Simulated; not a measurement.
# AlP: a test of stability by relaxation

Aim: for AlP, break the symmetry and see whether a relaxation comes back.

The COD entry's cell or inner coordinates are ideal or old and differ from later refinements, so a difference from it is no clean test against experiment.

Program: an electronic-structure code. Level of theory: DFT PBE, scalar-relativistic, plane waves, PAW. These are calculated values, not measurements.

1 further run of the same task is left out (set aside as unsound or not needed).

**What was measured.**

From a printed reference work, textbook, for a bulk crystal of AlP at 298 K: lattice constant a 5.4635 ± 0.0004 Å.

How close the calculation comes is told below.

## 1. Starting point

The structure is cubic, space group F-43m (No. 216). The conventional cell has a = 5.507 Å, b = 5.507 Å, c = 5.507 Å, α = 90.00°, β = 90.00°, γ = 90.00°. Al (site symmetry -43m) is surrounded by 4 P at 2.38 Å. Around P (site symmetry -43m) lie 4 Al at 2.38 Å.

Structure file:

```cif
data_structure
_symmetry_space_group_name_H-M 'F-43m'
_symmetry_Int_Tables_number 216
_cell_length_a 5.5068
_cell_length_b 5.5068
_cell_length_c 5.5068
_cell_angle_alpha 90.000
_cell_angle_beta 90.000
_cell_angle_gamma 90.000
_cell_volume 166.99
loop_
_atom_site_label
_atom_site_type_symbol
_atom_site_symmetry_multiplicity
_atom_site_Wyckoff_symbol
_atom_site_fract_x
_atom_site_fract_y
_atom_site_fract_z
_atom_site_occupancy
Al1 Al 4 a 0.00000 0.00000 0.00000 1
P1 P 4 c 0.25000 0.25000 0.25000 1
```

This cell was relaxed beforehand with the same method: volume 20.87 Å³/atom, gap on the mesh 1.63 eV.

## 2. The reference: the undisturbed cell on the scan's mesh

The input, input.yaml:

```yaml
crystal:
  lattice:
    - [0.0, 2.7534005734, 2.7534005734]
    - [2.7534005734, 0.0, 2.7534005734]
    - [2.7534005734, 2.7534005734, 0.0]
  atoms:
    - { symbol: Al, position: [0.0, 0.0, 0.0] }
    - { symbol: P, position: [0.75, 0.75, 0.75] }
basis:
  ecutwfc: 420
kpoints:
  mp_grid: { grid: [8, 8, 8] }
hamiltonian:
  xc: pbe
scf:
  occupations: { method: gaussian, width: 0.05 }
output:
  forces: true
  stress: true
  eigenvalues: true
  write_density: true
  write_potential: true
  elf: true
  volumetric_format: npy
```

Run with:

```
dft run input.yaml --threads 1 --pin off --max-ram 2560MiB --backend cpu --events-out ev --progress --plain --runs-dir out
```

Output (excerpt; [...] marks lines left out):

```text
Warning: RAYON_NUM_THREADS=1 ignored (pool sized by the plan → 1); use --threads N
[...]
Pseudopotentials: kind: paw
Pseudopotential: Al, paw, valence charge 3, recommended cutoff 420 eV (normal), Al.paw
Pseudopotential: P, paw, valence charge 5, recommended cutoff 420 eV (normal), P.paw
Functional definition: PBE
[...]
Crystal: 2 atoms, lattice volume = 41.748 Å³
Basis set: ecut = 420 eV, 869 PW (Γ), exchange–correlation on 54×54×54 points (8 copies of the dense FFT grid, shifted against one another)
Bands: 8, of which v1, the nominal top of the filled ones, is band 4 counted from 1 (3 counted from 0)
Symmetry: 24 space group operations
Space group: F-43m (ITA 216), of the structure as read, at distance tolerance 3.5e-5 Å
k-points: 29 of 512 (time reversal used)
[...]
SCF iter   1: F=—  HF=-1294.443407 eV  |F-HF|=—  |Δ(HF+E_count)|=         —  Δρ=1.34e-3  dr2=1.27e-3  ethr=1.77e-3  ⟨swp⟩=6.0  Hψ=2147  notcnv=0
[...]
SCF iter   6: F=-1294.443299 eV  HF=-1294.443299 eV  |F-HF|=1.89e-11  |Δ(HF+E_count)|=   1.86e-9  Δρ=5.50e-7  dr2=1.03e-10  ethr=9.13e-11  ⟨swp⟩=7.1  Hψ=1687  notcnv=0
[...]
SCF converged after 6 iterations
Free energy (F): -1294.443299 eV
[...]
E sigma→0 (E₀):  -1294.443299 eV
Fermi energy:    5.616744 eV
[...]
--- Forces (eV/Å), atoms counted from 1 ---
  atom   1  Al    -0.00000000     0.00000000     0.00000000
  atom   2  P      0.00000000    -0.00000000     0.00000000
[...]
--- Stress (GPa, compression-positive) ---
        0.043843      -0.000000       0.000000
        0.000000       0.043843       0.000000
       -0.000000       0.000000       0.043843
  P = ⅓ Tr σ = 0.0438 GPa (0.438 kbar)
--- Band table (eV; the first three rows and the last of 29) ---
  k-point 0: bands = ["-6.5537", "4.8012", "4.8012", "4.8012", "7.8908", "9.3284", "9.3284", "9.3284"]
[...]
```

Wall time 1.6 s (1 thread of Arm Neoverse V2, shared host); peak memory 0.27 GiB.

Axes a, b and c in the maps are those of this run's conventional cell (a, b, c = 5.507, 5.507, 5.507 Å).

Density in a lattice plane of the grid's cell (edges 5.51 and 5.51 Å, at 0.000 of the third edge), which holds Al.

Ten even steps from ' ' (0.02 e/Å³) to '@' (0.22 e/Å³):
```
::::==##%%##++--::..          ..::--++##%%##==::
==++##@@@@##**==::....      ....::==**##@@@@##++
##%%@@@@@@%%##++==::::......::::==++##%%@@@@@@%%
####%%%%%%%%##**++==----::----==++**##%%%%%%%%##
==++++**##%%%%%%##**++++==++++**##%%%%%%##**++++
::----==++**##%%%%%%%%######%%%%%%%%##**++==----
....::::==++##%%@@@@@@%%##%%@@@@@@%%##++==::::..
    ....::==**##@@@@##++==++##@@@@##**==::....  
      ..::--++##%%##==::::::==##%%##++--::..    
        ..--==**##**--::::::--**##**==--..      
      ..::--++##%%##==::::::==##%%##++--::..    
    ....::==**##@@@@##++==++##@@@@##**==::....  
....::::==++##%%@@@@@@%%##%%@@@@@@%%##++==::::..
::----==++**##%%%%%%%%######%%%%%%%%##**++==----
==++++**##%%%%%%##**++++==++++**##%%%%%%##**++++
####%%%%%%%%##**++==----::----==++**##%%%%%%%%##
##%%@@@@@@%%##++==::::......::::==++##%%@@@@@@%%
==++##@@@@##**==::....      ....::==**##@@@@##++
::::==##%%##++--::..          ..::--++##%%##==::
::::--**##**==--..              ..--==**##**--::
```
Columns run along the first of these edges and rows up along the second, over one cell in 24 and 20 even steps from the bottom left corner. Atoms in the plane (fractional): Al at (0.00, 0.00), Al at (0.50, 0.50).

ELF in the same plane.

Ten even steps from '0' (0.01) to '9' (0.72):
```
100365421000000012456311
014788642100000124688741
357999864311011346899974
457999876532123567899975
345788888754345788888754
123567899975457999876532
011346899974347999864311
000124688741014788642100
000012456310100365421000
000012344101220144321000
000012456311100365421000
000124688741014788642100
011346899974357999864311
123567899975457999876532
345788888754345788888754
457999876532123567899975
347999864311011346899974
014788642100000124688741
100365421000000012456310
220144321000000012344101
```
Columns run along the first of these edges and rows up along the second, over one cell in 24 and 20 even steps from the bottom left corner. Atoms in the plane (fractional): Al at (0.00, 0.00), Al at (0.50, 0.50).

Both are smooth fields of the valence electrons: close to the nuclei they are not physical.

The highest ELF values outside the cores: 0.94 on the P–Al line, 1.1 Å from P.

Reference values: F = -1294.4433 eV; pressure 0.04 GPa; largest force 0.000 eV/Å; gap on the mesh 1.63 eV.

## 3. Breaking the symmetry

All atoms moved at random, sigma 0.05 Å a component. Displacements in the unstrained cell, with the mean shift removed:

| atom | ux (Å) | uy (Å) | uz (Å) |
| --- | --- | --- | --- |
| Al1 | -0.006 | -0.041 | -0.042 |
| P2 | 0.006 | 0.041 | 0.042 |

## 4. Single point of the disturbed structure

The input, input.yaml:

```yaml
crystal:
  lattice:
    - [0.0, 2.7534005734, 2.7534005734]
    - [2.7534005734, 0.0, 2.7534005734]
    - [2.7534005734, 2.7534005734, 0.0]
  atoms:
    - { symbol: Al, position: [-0.0139657087, -0.0014063954, -0.0008423354] }
    - { symbol: P, position: [0.7639657087, 0.7514063954, 0.7508423354] }
basis:
  ecutwfc: 420
kpoints:
  mp_grid: { grid: [8, 8, 8] }
hamiltonian:
  xc: pbe
scf:
  occupations: { method: gaussian, width: 0.05 }
output:
  forces: true
  stress: true
  eigenvalues: true
```

Run with:

```
dft run input.yaml --threads 1 --pin off --max-ram 2560MiB --backend cpu --events-out ev --progress --plain --runs-dir out
```

Output (excerpt; [...] marks lines left out):

```text
Warning: RAYON_NUM_THREADS=1 ignored (pool sized by the plan → 1); use --threads N
[...]
[... 4 set-up lines as earlier in the session ...]
[...]
Crystal: 2 atoms, lattice volume = 41.748 Å³
Basis set: ecut = 420 eV, 869 PW (Γ), exchange–correlation on 54×54×54 points (8 copies of the dense FFT grid, shifted against one another)
Bands: 8, of which v1, the nominal top of the filled ones, is band 4 counted from 1 (3 counted from 0)
Symmetry: 1 space group operations
Space group: P1 (ITA 1), of the structure as read, at distance tolerance 3.5e-5 Å
k-points: 260 of 512 (time reversal used)
[...]
SCF iter   1: F=—  HF=-1294.373226 eV  |F-HF|=—  |Δ(HF+E_count)|=         —  Δρ=1.32e-3  dr2=1.21e-3  ethr=1.77e-3  ⟨swp⟩=6.2  Hψ=19524  notcnv=0
[...]
SCF iter   6: F=-1294.373086 eV  HF=-1294.373086 eV  |F-HF|=3.09e-10  |Δ(HF+E_count)|=   2.49e-9  Δρ=1.15e-6  dr2=4.42e-10  ethr=7.60e-11  ⟨swp⟩=3.4  Hψ=11994  notcnv=0
[...]
SCF converged after 6 iterations
Free energy (F): -1294.373086 eV
[...]
E sigma→0 (E₀):  -1294.373086 eV
Fermi energy:    5.739018 eV
[...]
--- Forces (eV/Å), atoms counted from 1 ---
  atom   1  Al     0.32487565     0.82429930     0.85232665
  atom   2  P     -0.32487474    -0.82429735    -0.85232464
[...]
--- Stress (GPa, compression-positive) ---
        0.741339       2.609243       2.520906
        2.609264       0.420270       0.905586
        2.520928       0.905586       0.395467
  P = ⅓ Tr σ = 0.5190 GPa (5.190 kbar)
--- Band table (eV; the first three rows and the last of 260) ---
  k-point 0: bands = ["-6.5633", "4.4498", "4.8391", "5.0887", "7.8766", "9.2372", "9.2828", "9.4860"]
[...]
```

Wall time 8.5 s (1 thread of Arm Neoverse V2, shared host); peak memory 0.4 GiB.

## 5. Relaxing from there

Edit input.yaml of step 4 so:

```diff
@@ -20 +20,6 @@
   eigenvalues: true
+relax:
+  adjacent_minimum: "off"
+  f_tol: 0.01
+  max_steps: 80
+  cell: { stress_tol: 0.1 }
```

Run with:

```
dft run input.yaml --threads 1 --pin off --max-ram 2560MiB --backend cpu --events-out ev --progress --plain --runs-dir out
```

Output:

```text
Warning: RAYON_NUM_THREADS=1 ignored (pool sized by the plan → 1); use --threads N
Engine: dft, aarch64-unknown-linux-gnu
[... 4 set-up lines as earlier in the session ...]
  parameter kappa = 0.804
  parameter beta = 0.06672455060314922
  exchange = pbe_x(kappa = kappa, mu = beta*pi^2/3)
  correlation = pbe_c(beta = beta)
Crystal: 2 atoms, lattice volume = 41.748 Å³
Basis set: ecut = 420 eV, 869 PW (Γ), exchange–correlation on 54×54×54 points (8 copies of the dense FFT grid, shifted against one another)
Bands: 8, of which v1, the nominal top of the filled ones, is band 4 counted from 1 (3 counted from 0)
[... 2 set-up lines as earlier in the session ...]
k-points: 260 of 512 (time reversal used)
Non-local potential: Al, projectors of the file, l = 0: 2, l = 1: 2, l = 2: 1
Non-local potential: P, projectors of the file, l = 0: 2, l = 1: 2, l = 2: 2
PAW form: soft (Blöchl's): semilocal exchange-correlation on the pseudo side does not see the compensation charge
PAW one-centre angular grid: Al, 110 points (default); XC on 64 Gauss nodes
PAW one-centre angular grid: P, 110 points (default); XC on 64 Gauss nodes
Initial density: superposition of atomic densities (neutral atoms: chi_scale 0, normalization atom), corrected by the library's trained network
Initial wavefunctions: pseudopotential atomic-orbital guess
Functional: x = pbe(κ = 0.804, μ = 0.2195149727645171), c = pbe(β = 0.06672455060314922)
SCF iter   1: F=—  HF=-1294.373226 eV  |F-HF|=—  |Δ(HF+E_count)|=         —  Δρ=1.32e-3  dr2=1.21e-3  ethr=1.77e-3  ⟨swp⟩=6.2  Hψ=19524  notcnv=0
preconditioner: auto → none  [insulator: Δε(μ)=1.282 eV  Ē_g=9.839 eV  σ=0.050 eV  W_gap=1.00  n_scr=8 (ndim 8)  ℏωp=16.3 eV  f_vac=0.000  D(μ)=0.00/eV (n_scr^D=0)  ε∞_Penn≈3.7]
SCF iter   2: F=—  HF=-1294.373024 eV  |F-HF|=—  |Δ(HF+E_count)|=   2.02e-4  Δρ=4.01e-4  dr2=5.45e-5  ethr=1.51e-5  ⟨swp⟩=2.2  Hψ=5334  notcnv=0
SCF iter   3: F=—  HF=-1294.373076 eV  |F-HF|=—  |Δ(HF+E_count)|=   5.15e-5  Δρ=1.66e-4  dr2=7.48e-6  ethr=6.82e-7  ⟨swp⟩=2.3  Hψ=3062  notcnv=0
SCF iter   4: F=—  HF=-1294.373086 eV  |F-HF|=—  |Δ(HF+E_count)|=   1.08e-5  Δρ=1.92e-5  dr2=2.76e-7  ethr=9.35e-8  ⟨swp⟩=2.6  Hψ=3226  notcnv=0
iter 5 did not close the SCF: its close was put off for the readings that it lacked (scf_convergence_deferred on its scf_iter line)
SCF iter   5: F=-1294.373086 eV  HF=-1294.373086 eV  |F-HF|=1.12e-9  |Δ(HF+E_count)|=   5.11e-8  Δρ=3.98e-6  dr2=6.08e-9  ethr=3.44e-9  ⟨swp⟩=2.3  Hψ=3078  notcnv=0
SCF iter   6: F=-1294.373086 eV  HF=-1294.373086 eV  |F-HF|=3.09e-10  |Δ(HF+E_count)|=   2.42e-9  Δρ=1.16e-6  dr2=4.42e-10  ethr=7.60e-11  ⟨swp⟩=3.4  Hψ=11993  notcnv=0
SCF 1 converged in 6 iterations: F = -1294.373086 eV  dr2 = 4.42e-10
relax step   1: F+E_penalty+E_count = -1294.37308625 eV  Δ(F+E_penalty+E_count) = +0.000e0 eV  max|allowed force component| = 8.523e-1 eV/Å  Δτ_max = 0.0000 Å  P = +0.519 GPa  Ω = 41.748 Å³  (6 SCF iters, dr2 threshold 1.00e-7 eV, accepted)
Crystal: 2 atoms, lattice volume = 41.677 Å³
Basis set: ecut = 420 eV, 845 PW (Γ), exchange–correlation on 54×54×54 points (8 copies of the dense FFT grid, shifted against one another)
Initial density: handed on by an earlier stage of this run
Initial wavefunctions: those handed on with the density
iter 1 solved again at ethr=4.98e-5 eV; its pass at ethr=3.10e-3 eV (dr2=3.98e-3 eV) is discarded
SCF iter   1: F=—  HF=-1294.431666 eV  |F-HF|=—  |Δ(HF+E_count)|=         —  Δρ=3.13e-3  dr2=4.12e-3  ethr=4.98e-5  ⟨swp⟩=1.9  Hψ=22806  notcnv=0
preconditioner: auto → none  [insulator: Δε(μ)=1.588 eV  Ē_g=9.863 eV  σ=0.050 eV  W_gap=1.00  n_scr=8 (ndim 8)  ℏωp=16.3 eV  f_vac=0.000  D(μ)=0.00/eV (n_scr^D=0)  ε∞_Penn≈3.7]
SCF iter   2: F=—  HF=-1294.431192 eV  |F-HF|=—  |Δ(HF+E_count)|=   4.74e-4  Δρ=1.46e-3  dr2=6.44e-4  ethr=4.98e-5  ⟨swp⟩=1.8  Hψ=2525  notcnv=0
SCF iter   3: F=—  HF=-1294.431277 eV  |F-HF|=—  |Δ(HF+E_count)|=   8.52e-5  Δρ=2.64e-4  dr2=1.84e-5  ethr=8.05e-6  ⟨swp⟩=1.7  Hψ=2497  notcnv=0
SCF iter   4: F=—  HF=-1294.431284 eV  |F-HF|=—  |Δ(HF+E_count)|=   6.43e-6  Δρ=2.30e-5  dr2=1.17e-7  ethr=2.50e-9  ⟨swp⟩=6.3  Hψ=14911  notcnv=0
SCF iter   5: F=-1294.431284 eV  HF=-1294.431284 eV  |F-HF|=5.99e-9  |Δ(HF+E_count)|=   1.52e-7  Δρ=4.14e-6  dr2=4.07e-9  ethr=1.47e-9  ⟨swp⟩=3.0  Hψ=8024  notcnv=0
SCF 2 converged in 5 iterations: F = -1294.431284 eV  dr2 = 4.07e-9
relax step   2: F+E_penalty+E_count = -1294.43128371 eV  Δ(F+E_penalty+E_count) = -5.820e-2 eV  max|allowed force component| = 2.823e-1 eV/Å  Δτ_max = 0.0479 Å  P = +0.314 GPa  Ω = 41.677 Å³  energy of the carried Pulay correction = +1.340e-5 eV  (5 SCF iters, dr2 threshold 2.00e-7 eV, accepted)
Crystal: 2 atoms, lattice volume = 41.719 Å³
iter 1 solved again at ethr=3.49e-5 eV; its pass at ethr=3.10e-3 eV (dr2=2.79e-3 eV) is discarded
SCF iter   1: F=—  HF=-1294.444335 eV  |F-HF|=—  |Δ(HF+E_count)|=         —  Δρ=2.16e-3  dr2=2.75e-3  ethr=3.49e-5  ⟨swp⟩=2.0  Hψ=21377  notcnv=0
preconditioner: auto → none  [insulator: Δε(μ)=1.598 eV  Ē_g=9.857 eV  σ=0.050 eV  W_gap=1.00  n_scr=8 (ndim 8)  ℏωp=16.3 eV  f_vac=0.000  D(μ)=0.00/eV (n_scr^D=0)  ε∞_Penn≈3.7]
SCF iter   2: F=—  HF=-1294.443317 eV  |F-HF|=—  |Δ(HF+E_count)|=   1.02e-3  Δρ=6.72e-4  dr2=1.54e-4  ethr=3.43e-5  ⟨swp⟩=2.5  Hψ=3100  notcnv=0
SCF iter   3: F=—  HF=-1294.443280 eV  |F-HF|=—  |Δ(HF+E_count)|=   3.62e-5  Δρ=1.79e-4  dr2=7.99e-6  ethr=1.93e-6  ⟨swp⟩=2.3  Hψ=3047  notcnv=0
SCF iter   4: F=—  HF=-1294.443282 eV  |F-HF|=—  |Δ(HF+E_count)|=   1.51e-6  Δρ=2.77e-5  dr2=2.25e-7  ethr=9.99e-8  ⟨swp⟩=2.1  Hψ=2844  notcnv=0
SCF iter   5: F=-1294.443282 eV  HF=-1294.443282 eV  |F-HF|=3.73e-9  |Δ(HF+E_count)|=   9.65e-8  Δρ=3.81e-6  dr2=8.14e-9  ethr=2.50e-9  ⟨swp⟩=7.0  Hψ=12631  notcnv=0
SCF 3 converged in 5 iterations: F = -1294.443282 eV  dr2 = 8.14e-9
relax step   3: F+E_penalty+E_count = -1294.44328210 eV  Δ(F+E_penalty+E_count) = -1.200e-2 eV  max|allowed force component| = 1.270e-3 eV/Å  Δτ_max = 0.0115 Å  P = +0.102 GPa  Ω = 41.719 Å³  energy of the carried Pulay correction = +5.466e-6 eV  (5 SCF iters, dr2 threshold 2.00e-7 eV, accepted)
Crystal: 2 atoms, lattice volume = 41.771 Å³
iter 1 solved again at ethr=5.58e-8 eV; its pass at ethr=3.10e-3 eV (dr2=4.46e-6 eV) is discarded
SCF iter   1: F=—  HF=-1294.443300 eV  |F-HF|=—  |Δ(HF+E_count)|=         —  Δρ=8.79e-5  dr2=5.06e-6  ethr=5.58e-8  ⟨swp⟩=2.8  Hψ=20317  notcnv=0
preconditioner: auto → none  [insulator: Δε(μ)=1.630 eV  Ē_g=9.852 eV  σ=0.050 eV  W_gap=1.00  n_scr=8 (ndim 8)  ℏωp=16.3 eV  f_vac=0.000  D(μ)=0.00/eV (n_scr^D=0)  ε∞_Penn≈3.7]
SCF iter   2: F=—  HF=-1294.443297 eV  |F-HF|=—  |Δ(HF+E_count)|=   2.65e-6  Δρ=3.32e-5  dr2=4.87e-7  ethr=5.58e-8  ⟨swp⟩=2.4  Hψ=3142  notcnv=0
SCF iter   3: F=-1294.443297 eV  HF=-1294.443297 eV  |F-HF|=8.74e-10  |Δ(HF+E_count)|=   3.76e-8  Δρ=9.71e-6  dr2=4.38e-8  ethr=8.75e-10  ⟨swp⟩=6.4  Hψ=11833  notcnv=0
SCF 4 converged in 3 iterations: F = -1294.443297 eV  dr2 = 4.38e-8
relax step   4: F+E_penalty+E_count = -1294.44329731 eV  Δ(F+E_penalty+E_count) = -1.521e-5 eV  max|allowed force component| = 1.369e-4 eV/Å  Δτ_max = 0.0002 Å  P = -0.002 GPa  Ω = 41.771 Å³  energy of the carried Pulay correction = -4.345e-6 eV  (3 SCF iters, dr2 threshold 7.00e-8 eV, accepted)
Initial wavefunctions: pseudopotential atomic-orbital guess (no wavefunctions were taken with the density)
iter 1 solved again at ethr=1.41e-7 eV; its pass at ethr=3.10e-3 eV (dr2=1.13e-5 eV) is discarded
SCF iter   1: F=—  HF=-1294.443303 eV  |F-HF|=—  |Δ(HF+E_count)|=         —  Δρ=9.89e-6  dr2=4.74e-8  ethr=1.41e-7  ⟨swp⟩=3.2  Hψ=26081  notcnv=0
preconditioner: auto → none  [insulator: Δε(μ)=1.632 eV  Ē_g=9.852 eV  σ=0.050 eV  W_gap=1.00  n_scr=8 (ndim 8)  ℏωp=16.3 eV  f_vac=0.000  D(μ)=0.00/eV (n_scr^D=0)  ε∞_Penn≈3.7]
SCF iter   2: F=—  HF=-1294.443301 eV  |F-HF|=—  |Δ(HF+E_count)|=   1.40e-6  Δρ=5.34e-6  dr2=9.34e-9  ethr=5.92e-10  ⟨swp⟩=2.2  Hψ=3255  notcnv=0
SCF iter   3: F=—  HF=-1294.443301 eV  |F-HF|=—  |Δ(HF+E_count)|=   3.09e-9  Δρ=2.05e-6  dr2=1.52e-9  ethr=1.17e-10  ⟨swp⟩=2.4  Hψ=2950  notcnv=0
SCF iter   4: F=-1294.443301 eV  HF=-1294.443301 eV  |F-HF|=1.55e-11  |Δ(HF+E_count)|=   1.04e-9  Δρ=3.01e-7  dr2=4.01e-11  ethr=1.00e-12  ⟨swp⟩=4.9  Hψ=12312  notcnv=0
SCF 5 converged in 4 iterations: F = -1294.443301 eV  dr2 = 4.01e-11
relax step   5: F+E_penalty+E_count = -1294.44330135 eV  Δ(F+E_penalty+E_count) = -4.039e-6 eV  max|allowed force component| = 1.437e-4 eV/Å  Δτ_max = 0.0000 Å  P = -0.002 GPa  Ω = 41.771 Å³  stress off target by 7.95e-3 GPa  SCF on the basis re-selected at this cell (its energy is not comparable with the rows above)  (4 SCF iters)
basis re-selected at this cell: Δ(F+E_penalty+E_count) = -4.039e-6 eV, ΔP = -0.000 GPa vs the last step (what re-selecting the basis moved, of the pressure what is left beyond the Pulay correction that the steps carried, after the strain that the cell walked since its last selection, with what the two solves' SCF thresholds leave and, on support functions, any second-order correction that the steps lacked; it is no measure of the basis error at this ecutwfc). This SCF's stress stands 7.95e-3 GPa from its target on what of the cell is left free (relax.cell.stress_tol is 1.00e-1 GPa) and its largest allowed force component is 1.44e-4 eV/Å (relax.f_tol is 1.00e-2 eV/Å): within both
SCF converged after 4 iterations
Free energy (F): -1294.443301 eV
Harris-Foulkes:  -1294.443301 eV  (|F-HF|=1.55e-11)
Internal energy: -1294.443301 eV  (E = F + TS)
E sigma→0 (E₀):  -1294.443301 eV
Fermi energy:    5.612081 eV
--- Per-component energies (eV) ---
  E_band       = 3.342654
  E_kinetic    = 93.109907
  E_local      = -84.136293  (includes V_loc(G=0)·N_el)
  E_nonlocal   = 44.429988
  E_hartree    = 25.466193
  E_xc         = -101.254251
  E_vxc        = -89.691176  (∫ρ·V_xc dr)
  E_paw        = -1036.836600  (= ΣΔE_a)
  E_vpaw       = -11.302168  (= ΣTr[D̂ρ^β])
  E_aug_tail   = 0.000001  (compensation charges beyond the density's cutoff)
  E_ewald      = -235.222247
  E_smearing   = -0.000000  (= −TS)
  E_closure    = 0.000000  (closes the sum)
  Σ components = -1294.443301   (vs F -1294.443301, Δ=0.00e0)
--- Forces (eV/Å), atoms counted from 1 ---
  atom   1  Al    -0.00000469    -0.00013670    -0.00014370
  atom   2  P      0.00000469     0.00013667     0.00014368
  max |Σ_I F_I| component: 2.87e-8 eV/Å
--- Stress (GPa, compression-positive) ---
       -0.007821       0.000811       0.000816
        0.000811       0.000737       0.001215
        0.000816       0.001215       0.001423
  P = ⅓ Tr σ = -0.0019 GPa (-0.019 kbar)
--- Band table (eV; the first three rows and the last of 260) ---
  k-point 0: bands = ["-6.5558", "4.7955", "4.7961", "4.7963", "7.8810", "9.3222", "9.3223", "9.3226"]
  k-point 1: bands = ["-6.3887", "3.5825", "4.6516", "4.6523", "8.3556", "9.5979", "9.5982", "9.7843"]
  k-point 2: bands = ["-5.9196", "1.6722", "4.3642", "4.3652", "8.0207", "9.9053", "9.9060", "11.5637"]
  k-point 259: bands = ["-4.9419", "-0.6119", "4.0493", "4.0504", "7.5160", "9.6033", "9.6044", "12.9959"]
--- Relaxed structure (4 steps of the walk, 4 accepted, 1 SCFs on fresh bases) ---
  F+E_penalty+E_count = -1294.44330135 eV   max|allowed force component| = 1.437e-4 eV/Å   (the final SCF, on the basis selected at the relaxed cell)
  cell:  # Å, volume = 41.7713 Å³
    - [-5.637776896861104e-5, 2.7537670886855494, 2.753737716135465]
    - [2.7541331036481753, -5.633416880024702e-5, 2.7537376725352964]
    - [2.7541327273826024, 2.753766668819808, -5.5957903227463166e-5]
  atoms:
    - { symbol: Al, position: [4.07865744072451e-6, 1.5906717829793397e-6, 1.4195648694429125e-6] }
    - { symbol: P, position: [0.7499959213425588, 0.749998409328217, 0.7499985804351306] }
```

It took 55 s on 1 thread of Arm Neoverse V2, shared host; peak memory 0.43 GiB.

Step by step:

```csv
step,energy from step 1 (eV/cell),largest force component (eV/Å),pressure (GPa),volume (Å³)
1,0.0000,0.8523,0.52,41.75
2,-0.0582,0.2823,0.31,41.68
3,-0.0702,0.0013,0.10,41.72
4,-0.0702,0.0001,0.00,41.77
5,-0.0702,0.0001,0.00,41.77
```

Step 1 is the start. Step 5 repeats the geometry before it on a plane-wave basis chosen anew for that cell, so its energy need not be comparable with the rows above.

Lengths and angles in the start's conventional setting:

|  | before | after | change |
| --- | --- | --- | --- |
| a (Å) | 6.744 | 6.746 | 0.0 % |
| b (Å) | 3.894 | 3.894 | 0.0 % |
| c (Å) | 3.894 | 3.894 | 0.0 % |
| volume (Å³/atom) | 20.87 | 20.89 | +0.1 % |
| shortest distance (Å) | 2.282 | 2.385 | +4.5 % |
| space group (0.01 Å) | Cm | F-43m | changed |

## 6. Summary of results

| quantity | value |
| --- | --- |
| cost of the disturbance | 35.1 meV/atom |
| end of the relaxation, from the reference | -0.0 meV/atom |
| final space group | F-43m (tolerance 0.05 Å; reference F-43m) |
| volume change | +0.06 % |

It comes back to the reference (within 1.5 meV/atom), so the structure resists this disturbance. A measured lattice constant a of AlP is 5.4635 Å (298 K; a printed reference work, textbook); the calculated 5.508 Å misses it by +0.8 %. That is the cell relaxed with PBE. The calculation is for a static lattice.
